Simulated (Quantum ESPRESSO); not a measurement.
MnRh under changes of volume

One of the cells (14.103 Å³/atom); the others are scaled copies at fixed shape and fractional positions:

```
Rh Mn
1.0
     3.04400    0.00000    0.00000
     0.00000    3.04400    0.00000
     0.00000    0.00000    3.04400
Rh Mn
1 1
Cartesian
  1.5220 1.5220 1.5220
  0.0000 0.0000 0.0000
```

* Program: Quantum ESPRESSO 7.5
* Functional: LDA
* Potentials or basis: GBRV 1.5 LDA
* Cutoff: 612 eV
* Density cutoff: 4898 eV
* k mesh: 9 × 9 × 9
* Occupations: fermi-dirac, width 0.05 eV
* Spin: collinear spin, ferromagnetic start
* Starting moments: [0.6, 4.0] μB

| volume (Å³/atom) | energy over the lowest point (meV/atom) | pressure (GPa) | moment (μB per cell) |
| --- | --- | --- | --- |
| 13.257 | 0.00 | -6.0 | 3.97 |
| 13.539 | 13.85 | -9.9 | 4.01 |
| 13.821 | 33.92 | -13.3 | 4.05 |
| 14.103 | 59.77 | -16.4 | 4.06 |
| 14.385 | 90.92 | -19.2 | 4.08 |
| 14.667 | 126.60 | -21.6 | 4.09 |
| 14.949 | ? | ? | ? |

**Question.** What does the run at 14.949 Å³/atom give?

**Answer.** Energy over the lowest point 166.21 meV/atom; pressure -23.7 GPa; moment 4.09 μB per cell.

Worked out: A Birch-Murnaghan fit of order 3 (a polynomial in V^(-2/3)) to the other rows has its minimum at 12.87 Å³/atom, just outside them, with B0 = V·E''(V) = 208 GPa and B' = 3.6. It gives 166.62 meV/atom at 14.949 Å³/atom, against the run's 166.21, and -dE/dV = -23.9 GPa, against -23.7. A parabola through the other rows of the moment, of slope -0.0189 μB per Å³/atom there, extrapolates to 4.09 μB, against the run's 4.09.

Energies are extrapolated to zero smearing.

Timing: 7 timed runs behind this (LDA single point; inputs of 2 atoms) needed 30 to 40 s of wall time each (median 37 s), on 2 MPI ranks of Intel Xeon at 2.5 GHz (Skylake/Cascade Lake). Launch command: `OMP_NUM_THREADS=1 mpirun -n 2 pw.x -nk 2 -in pw.in > pw.out`. The hosts were shared with other jobs, which can slow a run.
